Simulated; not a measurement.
# ThS: convergence with the PAW cutoff

An exercise on one series of results from a longer session: the logs are not shown, and one member is left open.

Computed with an electronic-structure code (DFT, PBE, PAW with the program's default frozen-core files, scalar-relativistic, unless a step's input says otherwise).

### The starting structure

It takes space group Fm-3m (No. 225, cubic). The conventional cell has a = 5.682 Å, b = 5.682 Å, c = 5.682 Å, α = 90.00°, β = 90.00°, γ = 90.00°. Th (site symmetry m-3m) has 6 S at 2.84 Å as nearest neighbours. S (site symmetry m-3m) is surrounded by 6 Th at 2.84 Å.

Structure file:

```
CELL_PARAMETERS angstrom
0.00000 2.84100 2.84100
2.84100 0.00000 2.84100
2.84100 2.84100 0.00000
ATOMIC_POSITIONS crystal
Th 0.00000 0.00000 0.00000
S 0.50000 0.50000 0.50000
```

The cell comes from a crystallographic database entry that wasn't checked; take it as a given geometry, which may be far from equilibrium.

Atoms are numbered in the order of the input: Th1, S2.

Set-up of the first run:

input.yaml

```yaml
crystal:
  lattice:
    - [0.0, 2.841, 2.841]
    - [2.841, 0.0, 2.841]
    - [2.841, 2.841, 0.0]
  atoms:
    - { symbol: Th, position: [0.0, 0.0, 0.0] }
    - { symbol: S, position: [0.5, 0.5, 0.5] }
kpoints:
  mp_grid: { grid: [7, 7, 7] }
scf:
  occupations: { method: fermi_dirac, width: 0.03 }
hamiltonian:
  xc: pbe
  pseudopotentials: { kind: paw }
output:
  forces: true
  stress: true
  eigenvalues: true
  efg: { contact_densities: true }
basis:
  ecutwfc: 150
```

Run with:

```sh
$ dft run input.yaml --threads 1 --pin off --max-ram 2048MiB --backend cpu --events-out ev --progress --plain --runs-dir out
```

Steps of the session up to this table: With PAW files, cutoff 150 eV; With PAW files, cutoff 250 eV; With PAW files, cutoff 300 eV; With PAW files, cutoff 350 eV; With PAW files, cutoff 800 eV.

One table of the session follows, with a row left open; its other results are not shown here.

It belongs to the step «The sweep in one table». 

```
cutoff (eV)  pressure (GPa)
        150            3.89
        250               ?
        300            1.87
        350            2.06
        800            2.04
```

Estimate the missing values for cutoff (eV) = 250.

Worked estimate for «pressure (GPa)». A straight line through the neighbours (150, 3.89) and (300, 1.87) gives 3.89 + (1.87 − 3.89) × (250 − 150) / (300 − 150) = 2.54; a parabola fitted to 3 rows on both sides gives 2.11.

The run gave: pressure (GPa): 2.34. In «pressure (GPa)» the line misses by +0.20 and the parabola by -0.23.

Energies are those extrapolated to zero smearing.

To keep in mind: Warnings in the runs' records: gradients without spin orbit, cutoff below recommended.

Cost: 5 timed runs behind this (inputs of 2 atoms) took 2.1 to 2.8 s of wall time each (median 2.1 s), on one thread of Intel Xeon 6975P-C (Granite Rapids). The hosts were shared with other jobs. The program was a development build.
